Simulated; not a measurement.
LuF3 (P-3m1) under strain

LuF3 (P-3m1) from a database structure, relaxed with r2SCAN. The symmetry is P-3m1 (No. 164, trigonal); a = 3.866 Å, c = 4.268 Å in the conventional setting, 13.81 Å³ an atom. Lu has 8 F at 2.13–2.28 Å; F has 3 Lu at 2.28 Å; F has 2 Lu at 2.13 Å.

The axes x, y and z are those of this cell:
```yaml
crystal:
  lattice:
    - [3.86597, 0.00000, 0.00000]
    - [-1.93298, 3.34803, 0.00000]
    - [0.00000, 0.00000, 4.26754]
  atoms:
    - { symbol: Lu, position: [0.00000, 0.00000, 0.50000] }
    - { symbol: F, position: [0.33333, 0.66667, 0.60951] }
    - { symbol: F, position: [0.66667, 0.33333, 0.39049] }
    - { symbol: F, position: [0.00000, 0.00000, 0.00000] }
```

Unstrained: With PBE the valence top lies at K and the conduction bottom at Γ, 6.789 eV higher; the smallest vertical gap, at Γ, is 6.975 eV. With r2SCAN the valence top lies at K and the conduction bottom at Γ, 7.260 eV higher; the smallest vertical gap, at Γ, is 7.428 eV. With HSE06 the valence top lies at K and the conduction bottom at Γ, 9.427 eV higher; the smallest vertical gap, at Γ, is 9.634 eV. Meshes: PBE 12×12×6, r2SCAN 12×12×6, HSE06 6×6×4. Strains are changes of length per length. After each strain the atoms were relaxed again with r2SCAN within the symmetry that the strain leaves, so tilts or polar shifts that break it weren't tested; points keep the names that they have in the unstrained zone. (Simulation; spin polarisation is off.)

Changes of the least gap in eV (an overlap counts as a negative gap):

| strain | volume change (%) | space group | PBE | r2SCAN | HSE06 | energy rise, r2SCAN (meV/atom) |
| --- | --- | --- | --- | --- | --- | --- |
| uniaxial +5.25 % along x | +5.2 | C2/m | -0.177 | -0.130 | -0.360 | 18.6 |
| isotropic -3.7 % on every length | -10.7 | P-3m1 | +0.003 | -0.054 | +0.243 | 58.6 |

Uniaxial +5.25 % along x, other directions held. HSE06: the gap goes from 9.427 to 9.067 eV (-0.360 eV); the edges go from K → Γ to (0.312, 0.344, 0) → Γ. Stress change with r2SCAN, compression positive: xx -7.75, yy -2.33, zz -0.88, yz -0.69 GPa.

Isotropic -3.7 % on every length. HSE06: the gap goes from 9.427 to 9.670 eV (+0.243 eV). Stress change with r2SCAN, compression positive: xx +11.93, yy +11.93, zz +18.02 GPa. For HSE06, dE_g/d ln V = -2.2 eV over this step.

Spin-orbit coupling is left out.

Where an edge lies off the special points, it is a point of the mesh or the k point where a search put PBE's edge or least direct gap, reused for the other functionals, whose own edges may lie a little apart.

Coordinates of k points refer to the reciprocal vectors of the primitive cell of the runs.

The meshes of the hybrids are coarse, so their gaps aren't converged to the digits shown.

Wall time of the runs with 4 atoms in the input: PBE single point (3 runs), 2.4 to 12 s each; r2SCAN single point (3 runs), 6.2 to 28 s each; HSE06 single point (3 runs), 38 s to 2.2 min each. They ran on 4 threads of Arm Neoverse N1 or Arm Neoverse V2. Launch command of the longest: `dft run input.yaml --threads 4 --pin off --max-ram 3686MiB --backend cpu --events-out ev --progress --plain --runs-dir out`. The times give a sense of scale, and aren't a controlled comparison. The hosts were shared with other jobs. The program was a development build.
